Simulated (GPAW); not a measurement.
# CdSe (Cadmoselite) (P6_3mc) in GPAW: further runs

The runs below take CdSe (Cadmoselite) through relaxation of cell and atoms, with PBEsol, PBEsol+D3, PBEsol+D3(BJ), PBEsol+D3(BJ)+ATM.

All numbers are computed with GPAW 26.7.0; they aren't measurements. Logs are shortened: lines on timing, memory, paths and dates and some standing lists are left out, and cuts for length are marked. The log counts tension as positive stress, the text compression.

## 1. Starting point

The structure is hexagonal, space group P6_3mc (No. 186). Conventional cell: a = 4.300 Å, b = 4.300 Å, c = 7.020 Å, α = 90.00°, β = 90.00°, γ = 120.00°. Cd (site symmetry 3m) is surrounded by 4 Se at 2.61 to 2.70 Å. Se (site symmetry 3m) is surrounded by 4 Cd at 2.61 to 2.70 Å.

## 2. Relaxation of cell and atoms, PBEsol

The input, run.py:

```python
from ase import Atoms
from ase.filters import FrechetCellFilter
from ase.io import write
from ase.optimize import BFGS
from gpaw import GPAW, PW, setup_paths

setup_paths.insert(0, '.')

atoms = Atoms(['Cd', 'Cd', 'Se', 'Se'],
              cell=[[4.3, 0.0, 0.0],
                    [-2.15, 3.7239092363, 0.0],
                    [0.0, 0.0, 7.02]],
              scaled_positions=[[0.6666666667, 0.3333333333, 0.5],
                                [0.3333333333, 0.6666666667, 0.0],
                                [0.6666666667, 0.3333333333, 0.885],
                                [0.3333333333, 0.6666666667, 0.385]],
              pbc=True)

calc = GPAW(mode=PW(600),
            xc='PBEsol',
            kpts={'size': (5, 5, 3), 'gamma': True},
            occupations={'name': 'fermi-dirac', 'width': 0.05},
            nbands=31,
            convergence={'density': 1e-05, 'forces': 0.0001},
            maxiter=150,
            txt='gpaw.txt')
atoms.calc = calc
opt = BFGS(FrechetCellFilter(atoms), trajectory='relax.traj', logfile='-')
done = opt.run(fmax=0.02, steps=60)
calc.write('gs.gpw')
write('result.traj', atoms)
print('Converged:', done)
print('Cell:', atoms.cell.cellpar().round(4))
print('Volume:', round(atoms.get_volume(), 4))
print(atoms.get_scaled_positions().round(5))
```

Potentials or basis: PAW data sets generated in the run's folder for this functional, pw.

Started as:

```
$ gpaw-setup -f PBEsol Cd Se
$ OMP_NUM_THREADS=1 python run.py
```

gpaw.txt:

```text
__  _  _
 | _ |_)|_||  |
 |__||  | ||/\| - 26.7.0

Input parameters:
  mode=PW(ecut=600.0),
  convergence={'density': 1e-05, 'forces': 0.0001},
  kpts=MonkhorstPack(size=(5, 5, 3), gamma=True),
  maxiter=150,
  nbands=31,
  occupations=Occupations(name='fermi-dirac', width=0.05),
  xc=XC(name='PBEsol')

Diagonalizing LCAO Hamiltonian
Converting LCAO to pw mode

            Se

        Se  Cd

        Cd

Atoms  # Å, Bohr magnetons
|   | symbol |         x |        y |        z |    initial magnetic moments |
|---|--------|-----------|----------|----------|-----------------------------|
| 0 |     Cd |  2.150000 | 1.241303 | 3.510000 | ( 0.0000,  0.0000,  0.0000) |
| 1 |     Cd | -0.000000 | 2.482606 | 0.000000 | ( 0.0000,  0.0000,  0.0000) |
| 2 |     Se |  2.150000 | 1.241303 | 6.212700 | ( 0.0000,  0.0000,  0.0000) |
| 3 |     Se | -0.000000 | 2.482606 | 2.702700 | ( 0.0000,  0.0000,  0.0000) |

Unit cell  # Å
| periodic |         x |        y |        z |  lengths |     angles |
|----------|-----------|----------|----------|----------|------------|
|      yes |  4.300000 | 0.000000 | 0.000000 | 4.300000 |  90.000000 |
|      yes | -2.150000 | 3.723909 | 0.000000 | 4.300000 |  90.000000 |
|      yes |  0.000000 | 0.000000 | 7.020000 | 7.020000 | 120.000000 |

Number of symmetries: 6
Symmetry operations  # r_c * U_cc + t_c -> r_c
|   | kind |            matrix            |
|---|------|------------------------------|
| 0 |  σ   |  1, 1, 0,  0,-1, 0,  0, 0, 1 |
| 1 |  E   |  1, 0, 0,  0, 1, 0,  0, 0, 1 |
| 2 |  C3  |  0, 1, 0, -1,-1, 0,  0, 0, 1 |
| 3 |  σ   |  0,-1, 0, -1, 0, 0,  0, 0, 1 |
| 4 |  σ   | -1, 0, 0,  1, 1, 0,  0, 0, 1 |
| 5 |  C3  | -1,-1, 0,  1, 0, 0,  0, 0, 1 |
[... 211 lines left out ...]
Interpolating wave functions to new cell

            Se

        Se  Cd

        Cd

Atoms  # Å, Bohr magnetons
|   | symbol |         x |        y |        z |    initial magnetic moments |
|---|--------|-----------|----------|----------|-----------------------------|
| 0 |     Cd |  2.150843 | 1.241790 | 3.511100 | ( 0.0000,  0.0000,  0.0000) |
| 1 |     Cd | -0.000000 | 2.483580 | 0.003840 | ( 0.0000,  0.0000,  0.0000) |
| 2 |     Se |  2.150843 | 1.241790 | 6.204016 | ( 0.0000,  0.0000,  0.0000) |
| 3 |     Se | -0.000000 | 2.483580 | 2.696753 | ( 0.0000,  0.0000,  0.0000) |

Unit cell  # Å
| periodic |         x |        y |         z |  lengths |     angles |
|----------|-----------|----------|-----------|----------|------------|
|      yes |  4.301686 | 0.000000 |  0.000000 | 4.301686 |  90.000000 |
[... 1443 lines left out ...]
|---------|---------|----------|
| 0.00000 | 0.00000 | -0.00314 |  # Cd   0
| 0.00000 | 0.00000 | -0.00315 |  # Cd   1
| 0.00000 | 0.00000 |  0.00307 |  # Se   2
| 0.00000 | 0.00000 |  0.00308 |  # Se   3

Interpolating wave functions to new cell
[... 8 lines left out ...]
Atoms  # Å, Bohr magnetons
|   | symbol |         x |        y |        z |    initial magnetic moments |
|---|--------|-----------|----------|----------|-----------------------------|
| 0 |     Cd |  2.150018 | 1.241313 | 3.527058 | ( 0.0000,  0.0000,  0.0000) |
| 1 |     Cd | -0.000000 | 2.482627 | 0.030117 | ( 0.0000,  0.0000,  0.0000) |
| 2 |     Se |  2.150018 | 1.241313 | 6.159440 | ( 0.0000,  0.0000,  0.0000) |
| 3 |     Se | -0.000000 | 2.482627 | 2.662500 | ( 0.0000,  0.0000,  0.0000) |

Unit cell  # Å
| periodic |         x |        y |         z |  lengths |     angles |
|----------|-----------|----------|-----------|----------|------------|
|      yes |  4.300036 | 0.000000 | -0.000000 | 4.300036 |  90.000000 |
|      yes | -2.150018 | 3.723940 |  0.000000 | 4.300036 |  90.000000 |
|      yes | -0.000000 | 0.000000 |  6.993880 | 6.993880 | 120.000000 |

Number of symmetries: 6
Symmetry operations  # r_c * U_cc + t_c -> r_c
|   | kind |            matrix            |
|---|------|------------------------------|
| 0 |  σ   |  1, 1, 0,  0,-1, 0,  0, 0, 1 |
| 1 |  E   |  1, 0, 0,  0, 1, 0,  0, 0, 1 |
| 2 |  C3  |  0, 1, 0, -1,-1, 0,  0, 0, 1 |
| 3 |  σ   |  0,-1, 0, -1, 0, 0,  0, 0, 1 |
| 4 |  σ   | -1, 0, 0,  1, 1, 0,  0, 0, 1 |
| 5 |  C3  | -1,-1, 0,  1, 0, 0,  0, 0, 1 |
[... 218 lines left out ...]
Atoms  # Å, Bohr magnetons
|   | symbol |         x |        y |        z |    initial magnetic moments |
|---|--------|-----------|----------|----------|-----------------------------|
| 0 |     Cd |  2.149619 | 1.241083 | 3.528638 | ( 0.0000,  0.0000,  0.0000) |
| 1 |     Cd | -0.000000 | 2.482166 | 0.030228 | ( 0.0000,  0.0000,  0.0000) |
| 2 |     Se |  2.149619 | 1.241083 | 6.161926 | ( 0.0000,  0.0000,  0.0000) |
| 3 |     Se | -0.000000 | 2.482166 | 2.663519 | ( 0.0000,  0.0000,  0.0000) |

Unit cell  # Å
| periodic |         x |         y |        z |  lengths |     angles |
|----------|-----------|-----------|----------|----------|------------|
|      yes |  4.299238 | -0.000000 | 0.000000 | 4.299238 |  90.000000 |
|      yes | -2.149619 |  3.723250 | 0.000000 | 4.299238 |  90.000000 |
|      yes | -0.000000 |  0.000000 | 6.996817 | 6.996817 | 120.000000 |

Number of symmetries: 6
Symmetry operations  # r_c * U_cc + t_c -> r_c
|   | kind |            matrix            |
|---|------|------------------------------|
| 0 |  σ   |  1, 1, 0,  0,-1, 0,  0, 0, 1 |
| 1 |  E   |  1, 0, 0,  0, 1, 0,  0, 0, 1 |
| 2 |  C3  |  0, 1, 0, -1,-1, 0,  0, 0, 1 |
| 3 |  σ   |  0,-1, 0, -1, 0, 0,  0, 0, 1 |
| 4 |  σ   | -1, 0, 0,  1, 1, 0,  0, 0, 1 |
| 5 |  C3  | -1,-1, 0,  1, 0, 0,  0, 0, 1 |
[... 218 lines left out ...]
Atoms  # Å, Bohr magnetons
|   | symbol |         x |        y |        z |    initial magnetic moments |
|---|--------|-----------|----------|----------|-----------------------------|
| 0 |     Cd |  2.149211 | 1.240848 | 3.532036 | ( 0.0000,  0.0000,  0.0000) |
| 1 |     Cd | -0.000000 | 2.481695 | 0.030694 | ( 0.0000,  0.0000,  0.0000) |
| 2 |     Se |  2.149211 | 1.240848 | 6.166644 | ( 0.0000,  0.0000,  0.0000) |
| 3 |     Se | -0.000000 | 2.481695 | 2.665304 | ( 0.0000,  0.0000,  0.0000) |

Unit cell  # Å
| periodic |         x |         y |        z |  lengths |     angles |
|----------|-----------|-----------|----------|----------|------------|
|      yes |  4.298422 | -0.000000 | 0.000000 | 4.298422 |  90.000000 |
|      yes | -2.149211 |  3.722543 | 0.000000 | 4.298422 |  90.000000 |
|      yes | -0.000000 |  0.000000 | 7.002681 | 7.002681 | 120.000000 |

Number of symmetries: 6
Symmetry operations  # r_c * U_cc + t_c -> r_c
|   | kind |            matrix            |
|---|------|------------------------------|
| 0 |  σ   |  1, 1, 0,  0,-1, 0,  0, 0, 1 |
| 1 |  E   |  1, 0, 0,  0, 1, 0,  0, 0, 1 |
| 2 |  C3  |  0, 1, 0, -1,-1, 0,  0, 0, 1 |
| 3 |  σ   |  0,-1, 0, -1, 0, 0,  0, 0, 1 |
| 4 |  σ   | -1, 0, 0,  1, 1, 0,  0, 0, 1 |
| 5 |  C3  | -1,-1, 0,  1, 0, 0,  0, 0, 1 |
[... 201 lines left out ...]
Forces  # eV/Ang
|        x |       y |        z |
|----------|---------|----------|
|  0.00000 | 0.00000 |  0.00865 |  # Cd   0
| -0.00000 | 0.00000 |  0.00867 |  # Cd   1
|  0.00000 | 0.00000 | -0.00886 |  # Se   2
| -0.00000 | 0.00000 | -0.00888 |  # Se   3

# Writing to gs.gpw (mode='')
```

stdout:

```text
Step          Energy          fmax
BFGS:    0      -12.716702        0.269035
BFGS:    1      -12.721526        0.235055
BFGS:    2      -12.734815        0.046194
BFGS:    3      -12.735112        0.025067
BFGS:    4      -12.735138        0.024506
BFGS:    5      -12.735336        0.032451
BFGS:    6      -12.735401        0.033616
BFGS:    7      -12.735434        0.028128
BFGS:    8      -12.735459        0.021834
BFGS:    9      -12.735511        0.013315
Converged: True
Cell: [  4.2984   4.2984   7.0027  90.      90.     120.    ]
Volume: 112.0503
[[0.66667 0.33333 0.50438]
 [0.33333 0.66667 0.00438]
 [0.66667 0.33333 0.88061]
 [0.33333 0.66667 0.38061]]
```

Run time: 3.9 min. Hardware: 1 thread of Arm Neoverse V1, shared host; peak memory 0.26 GiB.

Results:

```
Free energy                            : -12.7355 eV
Relaxed volume                         : 28.01 Å³/atom
Relaxed cell                           : a = 4.298 Å, b = 4.298 Å, c = 7.003 Å, α = 90.00°, β = 90.00°, γ = 120.00°
Space group after relaxing (to 0.05 Å) : P6_3mc (No. 186)
Energy gained by relaxing              : 4.7 meV/atom
Ionic steps                            : 10
Pressure after relaxing                : 0.1 GPa
Largest force after relaxing           : 0.009 eV/Å
Band gap on the k mesh                 : 0.54 eV, direct
```

Forces in eV/Å, atoms in the order of the input:
```
Cd   0.000  0.000  0.009
Cd   0.000  0.000  0.009
Se   0.000  0.000 -0.009
Se   0.000  0.000 -0.009
```

Step by step:
```csv
step,energy change (eV),largest force (eV/Å),pressure (GPa),volume (Å³)
1,0.0000,0.2690,0.00,112.41
2,-0.0048,0.2352,-0.02,112.41
3,-0.0181,0.0273,-0.08,112.37
4,-0.0184,0.0117,-0.08,112.36
5,-0.0184,0.0093,-0.07,112.34
6,-0.0186,0.0045,0.03,112.14
7,-0.0187,0.0031,0.08,112.04
8,-0.0187,0.0022,0.10,111.99
9,-0.0187,0.0056,0.09,112.00
10,-0.0188,0.0089,0.07,112.05
```

Final structure:
```
CELL_PARAMETERS angstrom
4.29842 0.00000 0.00000
-2.14921 3.72254 0.00000
0.00000 0.00000 7.00268
ATOMIC_POSITIONS crystal
Cd 0.66667 0.33333 0.50438
Cd 0.33333 0.66667 0.00438
Se 0.66667 0.33333 0.88061
Se 0.33333 0.66667 0.38061
```

Caveat: the real-space grid changes only in steps as the cell moves. PBEsol gaps usually lie below the measured ones, often by a third to a half.

[end of part 1 of 2]
